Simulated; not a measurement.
**Li3Ni2SbO6 under changes of volume**

One of the cells (9.404 Å³/atom); the others are scaled copies at fixed shape and fractional positions:

```
Sb Ni O Li
1.0
     2.59140   -4.48390    0.00000
     2.59140    4.48390    0.00000
    -1.73825    0.00000    4.85607
Sb Ni O Li
1 2 6 3
Direct
  0.00000 0.00000 0.00000
  0.33370 0.66630 0.00000
  0.66630 0.33370 0.00000
  0.40830 0.08730 0.22830
  0.91270 0.59170 0.77170
  0.59170 0.91270 0.77170
  0.08730 0.40830 0.22830
  0.23680 0.23680 0.77100
  0.76320 0.76320 0.22900
  0.50000 0.50000 0.50000
  0.16400 0.83600 0.50000
  0.83600 0.16400 0.50000
```

| Quantity | Value |
| --- | --- |
| Program | unnamed code |
| Functional | PBE |
| Potentials or basis | built-in PAW |
| Cutoff | 420 eV (not typed: the program's choice for these potentials) |
| k mesh | 6 × 6 × 6 |
| Occupations | fermi-dirac, width 0.05 eV |
| Spin | collinear spin, ferromagnetic start |
| Starting moments | [0.0, 1.0, 1.0, 0.0, 0.0, 0.0, 0.0, 0.0, 0.0, 0.0, 0.0, 0.0] μB |

| volume (Å³/atom) | energy over the lowest point (meV/atom) | pressure (GPa) | largest force (eV/Å) |
| --- | --- | --- | --- |
| 8.840 | ? | ? | ? |
| 9.028 | 28.03 | 13.6 | 1.372 |
| 9.216 | 14.53 | 9.4 | 1.094 |
| 9.404 | 5.68 | 5.7 | 0.839 |
| 9.592 | 0.97 | 2.4 | 0.605 |
| 9.780 | 0.00 | -0.7 | 0.444 |
| 9.968 | 2.40 | -3.4 | 0.491 |

Task: What does the run at 8.840 Å³/atom give?

Result: Energy over the lowest point 46.66 meV/atom; pressure 18.2 GPa; largest force 1.675 eV/Å.

Worked out: A Birch-Murnaghan fit of order 3 (a polynomial in V^(-2/3)) to the other rows has its minimum at 9.74 Å³/atom with B0 = V·E''(V) = 152 GPa and B' = 4.5 at fixed shape and positions, which overstates the stiffness. It gives 46.68 meV/atom at 8.840 Å³/atom, against the run's 46.66, and -dE/dV = 18.3 GPa, against 18.2.

Energies are extrapolated to zero smearing.

Caveats: forces of over 1 eV/Å show positions far from the minimum, so gaps and moduli don't describe the material at rest (some runs).

Cost: 7 timed runs behind this (PBE single point; inputs of 12 atoms) needed 20 to 25 s of wall time each (median 22 s), on 4 threads of Arm Neoverse V2. Launch command: `dft run input.yaml --threads 4 --pin off --max-ram 11264MiB --backend cpu --events-out ev --progress --plain --runs-dir out`. The hosts were shared with other jobs. The program was a development build.
